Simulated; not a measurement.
**Deforming LuPd$_{3}$**

```
Lu Pd
1.0
     4.02900    0.00000    0.00000
     0.00000    4.02900    0.00000
     0.00000    0.00000    4.02900
Lu Pd
1 3
Cartesian
  0.0000 0.0000 0.0000
  0.0000 2.0145 2.0145
  2.0145 0.0000 2.0145
  2.0145 2.0145 0.0000
```

Atoms are numbered in the order listed.

The cell comes from COD entry 1523562, which wasn't checked; take it as a given geometry.

Spin polarisation is left out, and whether a magnetic state lies lower isn't shown here.

No spin–orbit coupling, which matters for the heavy atoms here.

Level of theory: DFT, LDA, all-electron LAPW, scalar-relativistic.

Numerical set-up: a Γ-centred 10×10×10 k mesh, Fermi–Dirac smearing of 0.05 eV, basis error target 1 meV/atom, no spin polarisation.

The unchanged cell is at -6.44 GPa.

In a metal, stresses and small energies carry noise from the k mesh.

x, y and z are the Cartesian axes of the cell as listed; fractional coordinates follow a strain, and an engineering shear is twice the off-diagonal strain component.

(1) With this change (equal xy, yz and zx engineering shear strains of -2 %), what becomes of the energy and stress?

(2) With this change (equal xy, yz and zx engineering shear strains of -1 %), what becomes of the energy and stress?

With equal xy, yz and zx engineering shear strains of +1 %: energy change +1 meV/atom; stress change (xx, yy, zz, yz, xz, xy) 0.05, 0.05, 0.05, -0.82, -0.82, -0.82 GPa, compression positive.

(3) With this change (equal xy, yz and zx engineering shear strains of +2 %), what becomes of the energy and stress?

Answers

(1) Energy change +5 meV/atom; stress change (xx, yy, zz, yz, xz, xy) 0.20, 0.20, 0.20, 1.59, 1.59, 1.59 GPa, compression positive.

(2) Energy change +1 meV/atom; stress change (xx, yy, zz, yz, xz, xy) 0.05, 0.05, 0.05, 0.80, 0.80, 0.80 GPa, compression positive.

(3) Energy change +5 meV/atom; stress change (xx, yy, zz, yz, xz, xy) 0.20, 0.20, 0.20, -1.65, -1.65, -1.65 GPa, compression positive.

Run times: 5 timed runs behind this (inputs of 4 atoms) took 2.2 to 3.1 min of wall time each (median 2.3 min), on one thread of Arm Neoverse V1 or Intel Xeon Platinum 8488C (Sapphire Rapids). Launch command: `dft run input.yaml --threads 1 --pin off --max-ram 4096MiB --backend cpu --events-out ev --progress --plain --runs-dir out`. The hosts were shared with other jobs. The program was a development build.
